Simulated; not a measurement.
In₃GaN₄ — quadrupolar parameters

The cell is a computed structure from the Materials Project (it need not be an observed phase), taken as it stands.

```
CELL_PARAMETERS angstrom
6.97147 0.00000 0.00000
-3.48573 6.03747 0.00000
0.00000 0.00000 5.66810
ATOMIC_POSITIONS crystal
In 0.16961 0.83039 0.49908
In 0.66078 0.83039 0.49908
In 0.16961 0.33922 0.49908
In 0.83039 0.66078 0.99908
In 0.33922 0.16961 0.99908
In 0.83039 0.16961 0.99908
Ga 0.66667 0.33333 0.49938
Ga 0.33333 0.66667 0.99938
N 0.17696 0.82304 0.88577
N 0.64608 0.82304 0.88577
N 0.17696 0.35392 0.88577
N 0.66667 0.33333 0.84607
N 0.33333 0.66667 0.34607
N 0.82304 0.64608 0.38577
N 0.35392 0.17696 0.38577
N 0.82304 0.17696 0.38577
```

Sites (sets of like atoms) are named by element and the number of their first atom in this list.

All values are calculated (DFT, PBE, plane waves and PAW, scalar-relativistic, 420 eV cutoff, Γ-centred 6×6×6 k-points, Fermi–Dirac smearing 0.05 eV), not measured.

C_Q = eQV_zz/h, which is 24.18 MHz for Q = 1 b and V_zz = 10²¹ V/m²; η = (V_xx − V_yy)/V_zz.

¹¹⁵In: I = 9/2, Q = 772.0 mb; ⁶⁹Ga: I = 3/2, Q = 171.0 mb; ¹⁴N: I = 1, Q = 20.44 mb. Nuclear quadrupole moments: year-2017 set (Pyykkö).

```json
{"site": "In", "atoms (order as listed)": "1, 2, 3, 4, 5, 6", "first shell": "4 N at 2.16–2.19 Å", "V_xx, V_yy, V_zz (10²¹ V/m²)": "-1.58, -2.11, 3.69", "η": "0.14", "C_Q (MHz)": "68.8"}
{"site": "Ga", "atoms (order as listed)": "7, 8", "first shell": "4 N at 1.97–2.00 Å", "V_xx, V_yy, V_zz (10²¹ V/m²)": "0.37, 0.37, -0.73", "η": "0.00", "C_Q (MHz)": "-3.03"}
{"site": "N9", "atoms (order as listed)": "9, 10, 11, 14, 15, 16", "first shell": "1 Ga at 2.00 Å, 3 In at 2.19 Å", "V_xx, V_yy, V_zz (10²¹ V/m²)": "-0.22, -0.55, 0.77", "η": "0.43", "C_Q (MHz)": "0.380"}
{"site": "N12", "atoms (order as listed)": "12, 13", "first shell": "1 Ga at 1.97 Å, 3 In at 2.16 Å", "V_xx, V_yy, V_zz (10²¹ V/m²)": "-0.45, -0.45, 0.90", "η": "0.00", "C_Q (MHz)": "0.445"}
```

An axis of threefold or higher order runs through Ga and N12, so V_zz lies along it and η is zero.

With no gap above 0.1 eV, as in a metal, the gradients can converge slowly in k. Without spin–orbit coupling (the program notes it for In) the gradients can shift by some per cent, and by up to a factor of two, as the program warns. Semilocal functionals make gaps too small and can close them, so the real compound need not be a metal.

The run took 1.8 min of wall time (1.8 min of CPU time) and 0.72 GiB at its peak, on 1 thread of Arm Neoverse V1 (aarch64; 8 cores open to the job, memory cap 2.5 GiB, no GPU), a shared host with a load of 0.3 a core.
